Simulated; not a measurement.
What strain does to HgO (P3_121)

HgO (P3_121) from a database of computed structures, relaxed with r2SCAN+rVV10. Space group P3_121 (No. 152), trigonal; conventional cell a = 3.567 Å, c = 8.743 Å, 16.06 Å³ an atom. Hg is surrounded by 2 O at 2.04 Å; O is surrounded by 2 Hg at 2.04 Å.

The axes x, y and z are those of this cell:
```
Hg O
1.0
     3.56699    0.00000    0.00000
    -1.78350    3.08910    0.00000
     0.00000    0.00000    8.74350
Hg O
3 3
Direct
  0.24153 0.24153 0.50000
  0.00000 0.75847 0.16667
  0.75847 0.00000 0.83333
  0.53797 0.53797 0.00000
  0.00000 0.46203 0.66667
  0.46203 0.00000 0.33333
```

Unstrained: With HSE06 the valence top lies at k = (0, 0.203, -0.396) and the conduction bottom at Γ, 2.430 eV higher; the smallest vertical gap, at Γ–A (0.20 of the way from Γ), is 2.617 eV. Meshes: HSE06 6×6×2. Strains are changes of length per length. After each strain the atoms were relaxed again with r2SCAN+rVV10 in this cell and within any symmetry left, so distortions that break it or need a larger cell weren't tested; points keep the names that they have in the unstrained zone. The values are computed, spin-unpolarised, and not measurements.

Changes of the least gap in eV (an overlap counts as a negative gap):
```
                           strain  volume change (%)  space group   HSE06
isotropic -2.45 % on every length               -7.2       P3_121  -0.344
         uniaxial -4.94 % along y               -4.9           C2  -0.228
         uniaxial +3.14 % along z               +3.1       P3_121  +0.117
```

Isotropic -2.45 % on every length. HSE06: the gap goes from 2.430 to 2.086 eV (-0.344 eV); the edges go from (0, 0.203, -0.396) → Γ to (0, 0.219, -0.354) → Γ.

Uniaxial -4.94 % along y, other directions held. HSE06: the gap goes from 2.430 to 2.202 eV (-0.228 eV); the edges go from (0, 0.203, -0.396) → Γ to (0.214, 0.005, 0.385) → Γ.

Uniaxial +3.14 % along z, other directions held. HSE06: the gap goes from 2.430 to 2.547 eV (+0.117 eV); the edges go from (0, 0.203, -0.396) → Γ to (0, 0.203, -0.406) → Γ.

Spin-orbit coupling is left out; in compounds of Pb, Bi, Tl or Hg it can lower a gap by up to about 1 eV, split its edges or invert the bands.

Where an edge lies off the special points, it is a point of the mesh or the k point where a search put PBE's edge or least direct gap, reused for the other functionals, whose own edges may lie a little apart.

Coordinates of k points refer to the reciprocal vectors of the primitive cell of the runs.

The meshes of the hybrids are coarse, so their gaps aren't converged to the digits shown.

Time and hardware: 4 timed runs behind this (HSE06 single point; inputs of 6 atoms) needed 85 s to 2.2 min of wall time each, on 4 threads of Arm Neoverse V1. Launch command: `dft run input.yaml --threads 4 --pin off --max-ram 4608MiB --backend cpu --events-out ev --progress --plain --runs-dir out`. The hosts were shared, and the program was a development build.
